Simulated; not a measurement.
A crystal relaxed with r2SCAN in a PAW code has space group R-3c:H (No. 167) and a = 4.572 Å, c = 14.198 Å.

```
atom  site       x       y       z
  Ga    6b  0.0000  0.0000  0.5000
  Xx    6a  0.3333  0.6667  0.4167
   O   18e  0.6344  0.9677  0.4167
```

With r2SCAN the gap is 5.04 eV and direct, at Γ. With HSE06 the gap is 6.26 eV and direct, at Γ. The PBE gap is direct at Γ: 4.29 eV. Meshes: r2SCAN 6×6×6, HSE06 4×4×4, PBE 6×6×6. r2SCAN's ε∞ is 3.6 along x and y, 3.2 along z.

Q: Which element is Xx?
A. Al
B. In
C. B
D. Tl

A: C. Xx is B: GaBO3 (from a published structure). Ga has 6 O at 1.99 Å; B has 3 O at 1.38 Å; O has 1 B at 1.38 Å and 2 Ga at 1.99 Å.

Computed at 0 K without zero-point motion; spin polarisation is off.

The meshes of the hybrids are coarse, so their gaps aren't converged to the digits shown.

For a response run the program warns that the ground state's bands aren't all converged, so ε∞ carries an extra error.

Cost: 7 timed runs behind this (inputs of 10 atoms) took 4.3 to 48 s of wall time each (median 35 s), on 2 threads of AMD EPYC 7R13 (Zen 3), plus one NVIDIA H100 GPU for 3 of the runs. The hosts were shared with other jobs. The program was a development build.
